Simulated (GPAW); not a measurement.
# NbTe2 (P-3m1) in GPAW: reference runs

Aim: a first look at NbTe2 with PBE, on the cell as given and on a disturbed one.

All numbers are computed with GPAW 26.7.0; they aren't measurements. Logs are shortened: lines on timing, memory, paths and dates and some standing lists are left out, and cuts for length are marked. The log counts tension as positive stress, the text compression.

## Step 1: The structure

The structure is trigonal, space group P-3m1 (No. 164). The conventional cell has a = 3.720 Å, b = 3.720 Å, c = 7.148 Å, α = 90.00°, β = 90.00°, γ = 120.00°. Te (site symmetry 3m) is surrounded by 3 Nb at 2.81 Å. Nb (site symmetry -3m) is surrounded by 6 Te at 2.81 Å.

Measurements of this composition are mostly on another form, of space group No. 12.

## Step 2: Single point, PBE

The input, run.py:

```python
from ase import Atoms
from ase.dft.bandgap import bandgap
from ase.io import write
from ase.units import GPa
from gpaw import GPAW, PW

atoms = Atoms(['Te', 'Te', 'Nb'],
              cell=[[3.7204640793, 0.0, 0.0],
                    [-1.8602320396, 3.2220164065, 0.0],
                    [0.0, 0.0, 7.1482664684]],
              scaled_positions=[[0.3333333333, 0.6666666667, 0.25436777],
                                [0.6666666667, 0.3333333333, 0.74563223],
                                [0.0, 0.0, 0.0]],
              pbc=True)

calc = GPAW(mode=PW(600),
            xc='PBE',
            kpts={'size': (8, 8, 4), 'gamma': True},
            occupations={'name': 'fermi-dirac', 'width': 0.05},
            nbands=25,
            convergence={'density': 1e-05, 'energy': 1e-05},
            maxiter=150,
            txt='gpaw.txt')
atoms.calc = calc
energy = atoms.get_potential_energy()
forces = atoms.get_forces()
stress = atoms.get_stress()
calc.write('gs.gpw')
write('result.traj', atoms)
print(f'Energy: {energy:.6f} eV')
print('Forces (eV/A):')
print(forces.round(4))
print('Stress (GPa):', (stress / GPa).round(3))
print('Fermi level:', round(calc.get_fermi_level(), 4), 'eV')
print(f'Gap: {bandgap(calc)[0]:.4f} eV, direct: {bandgap(calc, direct=True)[0]:.4f} eV')
```

Potentials or basis: GPAW PAW data sets (gpaw-data 1.2.1), pw.

Command:

```console
$ OMP_NUM_THREADS=1 python run.py
```

gpaw.txt:

```text
__  _  _
 | _ |_)|_||  |
 |__||  | ||/\| - 26.7.0

Input parameters:
  mode=PW(ecut=600.0),
  convergence={'density': 1e-05, 'energy': 1e-05},
  kpts=MonkhorstPack(size=(8, 8, 4), gamma=True),
  maxiter=150,
  nbands=25,
  occupations=Occupations(name='fermi-dirac', width=0.05),
  xc=XC(name='PBE')

Diagonalizing LCAO Hamiltonian
Converting LCAO to pw mode

            Te

        Te

       Nb

Atoms  # Å, Bohr magnetons
|   | symbol |         x |        y |        z |    initial magnetic moments |
|---|--------|-----------|----------|----------|-----------------------------|
| 0 |     Te | -0.000000 | 2.148011 | 1.818289 | ( 0.0000,  0.0000,  0.0000) |
| 1 |     Te |  1.860232 | 1.074005 | 5.329978 | ( 0.0000,  0.0000,  0.0000) |
| 2 |     Nb |  0.000000 | 0.000000 | 0.000000 | ( 0.0000,  0.0000,  0.0000) |

Unit cell  # Å
| periodic |         x |        y |        z |  lengths |     angles |
|----------|-----------|----------|----------|----------|------------|
|      yes |  3.720464 | 0.000000 | 0.000000 | 3.720464 |  90.000000 |
|      yes | -1.860232 | 3.222016 | 0.000000 | 3.720464 |  90.000000 |
|      yes |  0.000000 | 0.000000 | 7.148266 | 7.148266 | 120.000000 |

Number of symmetries: 12
Symmetry operations  # r_c * U_cc + t_c -> r_c
|    | kind |            matrix            |
|----|------|------------------------------|
|  0 |  σ   |  1, 1, 0,  0,-1, 0,  0, 0, 1 |
|  1 |  S6  |  1, 1, 0, -1, 0, 0,  0, 0,-1 |
|  2 |  E   |  1, 0, 0,  0, 1, 0,  0, 0, 1 |
|  3 |  C2  |  1, 0, 0, -1,-1, 0,  0, 0,-1 |
|  4 |  C2  |  0, 1, 0,  1, 0, 0,  0, 0,-1 |
|  5 |  C3  |  0, 1, 0, -1,-1, 0,  0, 0, 1 |
|  6 |  S6  |  0,-1, 0,  1, 1, 0,  0, 0,-1 |
|  7 |  σ   |  0,-1, 0, -1, 0, 0,  0, 0, 1 |
|  8 |  σ   | -1, 0, 0,  1, 1, 0,  0, 0, 1 |
|  9 |  i   | -1, 0, 0,  0,-1, 0,  0, 0,-1 |
| 10 |  C3  | -1,-1, 0,  1, 0, 0,  0, 0, 1 |
| 11 |  C2  | -1,-1, 0,  0, 1, 0,  0, 0,-1 |

BZ-sampling:
  Number of BZ points: 256
  Number of IBZ points: 35

  Monkhorst-Pack size: [8, 8, 4]
  Monkhorst-Pack shift: [0.0625, 0.0625, 0.125]

K-points  # in reciprocal-cell coordinates
|     |                                coordinates |     weight |
|-----|--------------------------------------------|------------|
|   0 | (  0.00000000,   0.00000000,   0.00000000) | 0.00390625 |
|   1 | (  0.00000000,   0.00000000,   0.25000000) | 0.00781250 |
|   2 | (  0.00000000,   0.00000000,   0.50000000) | 0.00390625 |
|   3 | (  0.12500000,   0.00000000,  -0.25000000) | 0.02343750 |
|   4 | (  0.12500000,   0.00000000,   0.00000000) | 0.02343750 |
|   5 | (  0.12500000,   0.00000000,   0.25000000) | 0.02343750 |
|   6 | (  0.12500000,   0.00000000,   0.50000000) | 0.02343750 |
|   7 | (  0.25000000,  -0.12500000,   0.00000000) | 0.02343750 |
|   8 | (  0.25000000,  -0.12500000,   0.25000000) | 0.04687500 |
|   9 | (  0.25000000,  -0.12500000,   0.50000000) | 0.02343750 |
| ... |                                            |            |
|  34 | (  0.50000000,   0.50000000,   0.50000000) | 0.01171875 |

Plane wave coefficients: 2915
Cutoff: 600.0 eV

Spin-components: 1 (collinear spins)
Bands:           25
Projectors:      16
Spin-degeneracy: 2
Datatype:        complex128

Density:
  Valence electrons: 25.0
  Components: 1
  Grid points: [24 24 42]
  Charge: 0.0  # |e|

Potential:
  Grid points: [24 24 42]

species:
  Te:
    name:    Tellurium
    Z:       52.0
    valence: 6
    core:    46
    charge:  0.0  # [|e|]
    compensation charges:
      type: gauss
      rc: 0.36  # [Å]
      lmax: 2
    cutoffs:
      filter: 2.09  # [Å]
      core: 3.17  # [Å]
    projectors
    | kind |    occ | energy [eV] | rcut [Å] |
    |------|--------|-------------|----------|
    |   5s |  2.000 |     -15.089 |    1.180 |
    |   5p |  4.000 |      -5.955 |    1.196 |
    |    s |        |      12.123 |    1.180 |
    |    p |        |      21.256 |    1.196 |
    |    d |        |       0.000 |    1.238 |

    Using partial waves for Te as LCAO basis

  Nb:
    name:    Niobium
    Z:       41.0
    valence: 13
    core:    28
    charge:  0.0  # [|e|]
    compensation charges:
      type: gauss
      rc: 0.40  # [Å]
      lmax: 2
    cutoffs:
      filter: 2.35  # [Å]
      core: 1.51  # [Å]
    projectors
    | kind |    occ | energy [eV] | rcut [Å] |
    |------|--------|-------------|----------|
    |   4s |  2.000 |     -58.361 |    1.323 |
    |   5s |  1.000 |      -3.980 |    1.323 |
    |   4p |  6.000 |     -34.526 |    1.323 |
    |   5p |  0.000 |      -1.111 |    1.323 |
    |   4d |  4.000 |      -3.041 |    1.244 |
    |    d |        |      24.171 |    1.244 |

    Using partial waves for Nb as LCAO basis

Reference energy: -473487.514657  # eV

eigensolver:
  PPCG
  Converge bands: occupied
  niter=2

density mixing:
  MSR1-Mixer
  Pratt-step length: 0.05
  Maximum mixing coefficient: 0.75
  Old densities: 10
  SVD Regularization: 0.005
  Good broyden scale: 1.0
  Trust region scale: 1.0
  Backstep threshold: 4.0
  History deletion threshold: 6.0
  Fourier metric: weight=20.0, sigma=0.015

occupation numbers:
  Fermi-Dirac:
    width: 0.0500  # eV

poisson solver:
  ecut: 4800.0  # eV

xc functional:
  name: PBE with 2 nearest neighbor stencil

convergence criteria:
- Maximum integral of absolute [dens]ity change: 1e-05 electrons / valence electron
- Maximum [total energy] change in last 3 cyles: 1e-05 eV / valence electron
- Maximum integral of absolute [eigenst]ate change: 4e-08 eV^2 / valence electron
maximum number of iterations: 150

SCF iterations
|iter     | |      energy | eigst |  dens |
|---------|-|-------------|-------|-------|
|iter:   1| |  -18.989776 | -0.02 |       |
|iter:   2| |  -18.678334 | -2.06 | -1.02 |
|iter:   3| |  -18.106375 | -1.66 | -1.09 |
|iter:   4| |  -18.063315 | -2.33 | -1.43 |
|iter:   5| |  -18.063688 | -3.50 | -1.81 |
|iter:   6| |  -18.062636 | -4.04 | -2.35 |
|iter:   7| |  -18.062416 | -5.28 | -2.80 |
|iter:   8| |  -18.062420c| -6.17 | -3.47 |
|iter:   9| |  -18.062420c| -7.50c| -4.12 |
|iter:  10| |  -18.062420c| -7.96c| -4.77 |
|iter:  11| |  -18.062420c| -8.44c| -5.47c|

Converged in 11 steps
Energy contributions relative to reference atoms: (reference = -473487.514657)

Energy contributions:
  Kinetic:          13.813296
  Coulomb:         -19.066841
  Zero:              0.230125
  External:          0.000000
  Xc:              -13.028283
  Entropy:          -0.021435
  Spinorbit:         0.000000
  ----------------------------
  Free energy:     -18.073138
  Extrapolated:    -18.062420

dipole moment: (-6.798396, -11.775168, -26.124026)  # |e|*Ang

Fermi level: 6.935
Eigenvalues  # (at kpt = [0.000, 0.000, 0.000])
| band index |      eig [eV] | occ [0-2] |
|------------|---------------|-----------|
|          0 |       -48.550 |     2.000 |
|        ... |               |           |
|          5 |        -4.444 |     2.000 |
|          6 |         1.555 |     2.000 |
|          7 |         4.728 |     2.000 |
|          8 |         4.728 |     2.000 |
|          9 |         6.236 |     2.000 |
|         10 |         6.477 |     2.000 |
|         11 |         6.916 |     1.193 |
|         12 |         6.916 |     1.193 |
|         13 |         7.852 |     0.000 |
|         14 |         7.852 |     0.000 |
|         15 |        10.401 |     0.000 |
|         16 |        10.401 |     0.000 |
|         17 |        12.117 |     0.000 |
|         18 |        12.192 |     0.000 |
|         19 |        14.999 |     0.000 |
|         20 |        14.999 |     0.000 |
|        ... |               |           |
|         24 |        18.036 |     0.000 |

No gap
No difference between direct/indirect transitions

Forces  # eV/Ang
|        x |        y |        z |
|----------|----------|----------|
|  0.00000 | -0.00000 |  0.03960 |  # Te   0
| -0.00000 |  0.00000 | -0.03960 |  # Te   1
|  0.00000 |  0.00000 |  0.00000 |  # Nb   2

Stress tensor  # eV/Ang^3
|         x |         y |         z |
|-----------|-----------|-----------|
|  0.007898 | -0.000000 |  0.000000 |
| -0.000000 |  0.007898 | -0.000000 |
|  0.000000 | -0.000000 | -0.000498 |

# Writing to gs.gpw (mode='')
```

It took 46 s on 1 thread of Arm Neoverse V2, shared host; peak memory 0.22 GiB.

What came out:

- Free energy: -18.0731 eV
- Pressure: -0.8 GPa
- Largest force: 0.040 eV/Å
- Band gap on the k mesh: none (metal or under the smearing width)

Forces on the atoms (eV/Å):
```
Te   0.000  0.000  0.040
Te   0.000  0.000 -0.040
Nb   0.000  0.000  0.000
```

Levels at points of the mesh, in eV from the Fermi level:
| k point | band 11 | band 12 | band 13 | band 14 | band 15 | band 16 |
| --- | --- | --- | --- | --- | --- | --- |
| (0.00, 0.00, 0.00) | -0.46 | -0.02 | -0.02 | 0.92 | 0.92 | 3.47 |
| (0.00, 0.00, 0.50) | -0.02 | -0.02 | 0.42 | 0.77 | 0.77 | 3.73 |
| (0.50, 0.50, 0.00) | -2.44 | -0.92 | -0.77 | 1.33 | 1.78 | 2.85 |
| (0.50, 0.50, 0.50) | -1.53 | -1.13 | -0.65 | 1.33 | 1.84 | 3.16 |

Caveat: this functional lacks dispersion, which binds the layers, so the pressure and a relaxed spacing across them are unreliable.

## Step 3: Single point, PBE (atoms moved at random, drawn with an rms of 0.05 Å)

Changes to run.py since step 2:

```diff
@@ -1,4 +1,3 @@
-from ase import Atoms
 from ase.dft.bandgap import bandgap
-from ase.io import write
+from ase.io import read, write
 from ase.units import GPa
@@ -6,10 +5,3 @@
 
-atoms = Atoms(['Te', 'Te', 'Nb'],
-              cell=[[3.7204640793, 0.0, 0.0],
-                    [-1.8602320396, 3.2220164065, 0.0],
-                    [0.0, 0.0, 7.1482664684]],
-              scaled_positions=[[0.3333333333, 0.6666666667, 0.25436777],
-                                [0.6666666667, 0.3333333333, 0.74563223],
-                                [0.0, 0.0, 0.0]],
-              pbc=True)
+atoms = read('NbTe2.xyz')
```

The input, NbTe2.xyz:

```xyz
3
Lattice="3.7204640793 0.0000000000 0.0000000000 -1.8602320396 3.2220164065 0.0000000000 0.0000000000 0.0000000000 7.1482664684" Properties=species:S:1:pos:R:3 pbc="T T T"
Te    -0.0150455567      2.1802160657      1.7953371614
Te     1.8760179688      1.1064275459      5.2982951064
Nb     0.0184535018      0.0105488817     -0.0004003029
```

Potentials or basis: GPAW PAW data sets (gpaw-data 1.2.1), pw.

Command:

```console
$ OMP_NUM_THREADS=1 python run.py
```

gpaw.txt:

```text
__  _  _
 | _ |_)|_||  |
 |__||  | ||/\| - 26.7.0

Input parameters:
  mode=PW(ecut=600.0),
  convergence={'density': 1e-05, 'energy': 1e-05},
  kpts=MonkhorstPack(size=(8, 8, 4), gamma=True),
  maxiter=150,
  nbands=25,
  occupations=Occupations(name='fermi-dirac', width=0.05),
  xc=XC(name='PBE')

Diagonalizing LCAO Hamiltonian
Converting LCAO to pw mode

            Te

        Te

       Nb

Atoms  # Å, Bohr magnetons
|   | symbol |         x |        y |         z |    initial magnetic moments |
|---|--------|-----------|----------|-----------|-----------------------------|
| 0 |     Te | -0.015046 | 2.180216 |  1.795337 | ( 0.0000,  0.0000,  0.0000) |
| 1 |     Te |  1.876018 | 1.106428 |  5.298295 | ( 0.0000,  0.0000,  0.0000) |
| 2 |     Nb |  0.018454 | 0.010549 | -0.000400 | ( 0.0000,  0.0000,  0.0000) |

Unit cell  # Å
| periodic |         x |        y |        z |  lengths |     angles |
|----------|-----------|----------|----------|----------|------------|
|      yes |  3.720464 | 0.000000 | 0.000000 | 3.720464 |  90.000000 |
|      yes | -1.860232 | 3.222016 | 0.000000 | 3.720464 |  90.000000 |
|      yes |  0.000000 | 0.000000 | 7.148266 | 7.148266 | 120.000000 |

Number of symmetries: 1
Symmetry operations  # r_c * U_cc + t_c -> r_c
|   | kind |            matrix            |
|---|------|------------------------------|
| 0 |  E   |  1, 0, 0,  0, 1, 0,  0, 0, 1 |

BZ-sampling:
  Number of BZ points: 256
  Number of IBZ points: 132

  Monkhorst-Pack size: [8, 8, 4]
  Monkhorst-Pack shift: [0.0625, 0.0625, 0.125]

K-points  # in reciprocal-cell coordinates
|     |                                coordinates |     weight |
|-----|--------------------------------------------|------------|
|   0 | (  0.00000000,   0.00000000,   0.00000000) | 0.00390625 |
|   1 | (  0.00000000,   0.00000000,   0.25000000) | 0.00781250 |
|   2 | (  0.00000000,   0.00000000,   0.50000000) | 0.00390625 |
|   3 | (  0.00000000,   0.12500000,  -0.25000000) | 0.00781250 |
|   4 | (  0.00000000,   0.12500000,   0.00000000) | 0.00781250 |
|   5 | (  0.00000000,   0.12500000,   0.25000000) | 0.00781250 |
|   6 | (  0.00000000,   0.12500000,   0.50000000) | 0.00781250 |
|   7 | (  0.00000000,   0.25000000,  -0.25000000) | 0.00781250 |
|   8 | (  0.00000000,   0.25000000,   0.00000000) | 0.00781250 |
|   9 | (  0.00000000,   0.25000000,   0.25000000) | 0.00781250 |
| ... |                                            |            |
| 131 | (  0.50000000,   0.50000000,   0.50000000) | 0.00390625 |

Plane wave coefficients: 2915
Cutoff: 600.0 eV

Spin-components: 1 (collinear spins)
Bands:           25
Projectors:      16
Spin-degeneracy: 2
Datatype:        complex128

Density:
  Valence electrons: 25.0
  Components: 1
  Grid points: [24 24 42]
  Charge: 0.0  # |e|

Potential:
  Grid points: [24 24 42]

species:
  Te:
    name:    Tellurium
    Z:       52.0
    valence: 6
    core:    46
    charge:  0.0  # [|e|]
    compensation charges:
      type: gauss
      rc: 0.36  # [Å]
      lmax: 2
    cutoffs:
      filter: 2.09  # [Å]
      core: 3.17  # [Å]
    projectors
    | kind |    occ | energy [eV] | rcut [Å] |
    |------|--------|-------------|----------|
    |   5s |  2.000 |     -15.089 |    1.180 |
    |   5p |  4.000 |      -5.955 |    1.196 |
    |    s |        |      12.123 |    1.180 |
    |    p |        |      21.256 |    1.196 |
    |    d |        |       0.000 |    1.238 |

    Using partial waves for Te as LCAO basis

  Nb:
    name:    Niobium
    Z:       41.0
    valence: 13
    core:    28
    charge:  0.0  # [|e|]
    compensation charges:
      type: gauss
      rc: 0.40  # [Å]
      lmax: 2
    cutoffs:
      filter: 2.35  # [Å]
      core: 1.51  # [Å]
    projectors
    | kind |    occ | energy [eV] | rcut [Å] |
    |------|--------|-------------|----------|
    |   4s |  2.000 |     -58.361 |    1.323 |
    |   5s |  1.000 |      -3.980 |    1.323 |
    |   4p |  6.000 |     -34.526 |    1.323 |
    |   5p |  0.000 |      -1.111 |    1.323 |
    |   4d |  4.000 |      -3.041 |    1.244 |
    |    d |        |      24.171 |    1.244 |

    Using partial waves for Nb as LCAO basis

Reference energy: -473487.514657  # eV

eigensolver:
  PPCG
  Converge bands: occupied
  niter=2

density mixing:
  MSR1-Mixer
  Pratt-step length: 0.05
  Maximum mixing coefficient: 0.75
  Old densities: 10
  SVD Regularization: 0.005
  Good broyden scale: 1.0
  Trust region scale: 1.0
  Backstep threshold: 4.0
  History deletion threshold: 6.0
  Fourier metric: weight=20.0, sigma=0.015

occupation numbers:
  Fermi-Dirac:
    width: 0.0500  # eV

poisson solver:
  ecut: 4800.0  # eV

xc functional:
  name: PBE with 2 nearest neighbor stencil

convergence criteria:
- Maximum integral of absolute [dens]ity change: 1e-05 electrons / valence electron
- Maximum [total energy] change in last 3 cyles: 1e-05 eV / valence electron
- Maximum integral of absolute [eigenst]ate change: 4e-08 eV^2 / valence electron
maximum number of iterations: 150

SCF iterations
|iter     | |      energy | eigst |  dens |
|---------|-|-------------|-------|-------|
|iter:   1| |  -18.983552 | -0.02 |       |
|iter:   2| |  -18.669892 | -2.07 | -1.02 |
|iter:   3| |  -18.098794 | -1.66 | -1.09 |
|iter:   4| |  -18.054038 | -2.32 | -1.42 |
|iter:   5| |  -18.054890 | -3.46 | -1.81 |
|iter:   6| |  -18.053223 | -3.99 | -2.32 |
|iter:   7| |  -18.053131 | -4.83 | -2.80 |
|iter:   8| |  -18.053011c| -5.62 | -3.02 |
|iter:   9| |  -18.053013c| -6.58 | -3.57 |
|iter:  10| |  -18.053013c| -7.76c| -4.24 |
|iter:  11| |  -18.053013c| -8.25c| -4.90 |
|iter:  12| |  -18.053013c| -8.74c| -5.58c|

Converged in 12 steps
Energy contributions relative to reference atoms: (reference = -473487.514657)

Energy contributions:
  Kinetic:          13.468547
  Coulomb:         -18.771077
  Zero:              0.230498
  External:          0.000000
  Xc:              -12.970275
  Entropy:          -0.021413
  Spinorbit:         0.000000
  ----------------------------
  Free energy:     -18.063719
  Extrapolated:    -18.053013

dipole moment: (-6.536745, -11.354340, 26.065220)  # |e|*Ang

Fermi level: 6.937
Eigenvalues  # (at kpt = [0.000, 0.000, 0.000])
| band index |      eig [eV] | occ [0-2] |
|------------|---------------|-----------|
|          0 |       -48.551 |     2.000 |
|        ... |               |           |
|          5 |        -4.441 |     2.000 |
|          6 |         1.555 |     2.000 |
|          7 |         4.733 |     2.000 |
|          8 |         4.753 |     2.000 |
|          9 |         6.208 |     2.000 |
|         10 |         6.502 |     2.000 |
[... 8 lines left out ...]
|         19 |        14.990 |     0.000 |
|         20 |        15.019 |     0.000 |
|        ... |               |           |
|         24 |        17.922 |     0.000 |

No gap
No difference between direct/indirect transitions

Forces  # eV/Ang
|        x |        y |        z |
|----------|----------|----------|
|  0.14806 | -0.07605 |  0.21567 |  # Te   0
| -0.02200 | -0.06200 |  0.21085 |  # Te   1
| -0.12605 |  0.13805 | -0.42654 |  # Nb   2

Stress tensor  # eV/Ang^3
|         x |        y |         z |
|-----------|----------|-----------|
|  0.008162 | 0.001352 | -0.003408 |
|  0.001352 | 0.008530 |  0.000251 |
| -0.003408 | 0.000251 |  0.001074 |

# Writing to gs.gpw (mode='')
```

Run time: 3 min. Hardware: 1 thread of Arm Neoverse V2, shared host; peak memory 0.39 GiB.

What came out:

```yaml
Free_energy: -18.0637 eV
Pressure: -0.9 GPa
Largest_force: 0.466 eV/Å
Band_gap_on_the_k_mesh: none (metal or under the smearing width)
```

Forces in eV/Å, atoms in the order of the input:
```
Te   0.148 -0.076  0.216
Te  -0.022 -0.062  0.211
Nb  -0.126  0.138 -0.427
```

Stress tensor (GPa, compression positive):
```
-1.31 -0.22  0.55
-0.22 -1.37 -0.04
 0.55 -0.04 -0.17
```

The run has no spin-orbit coupling, so splittings on Te are missing.
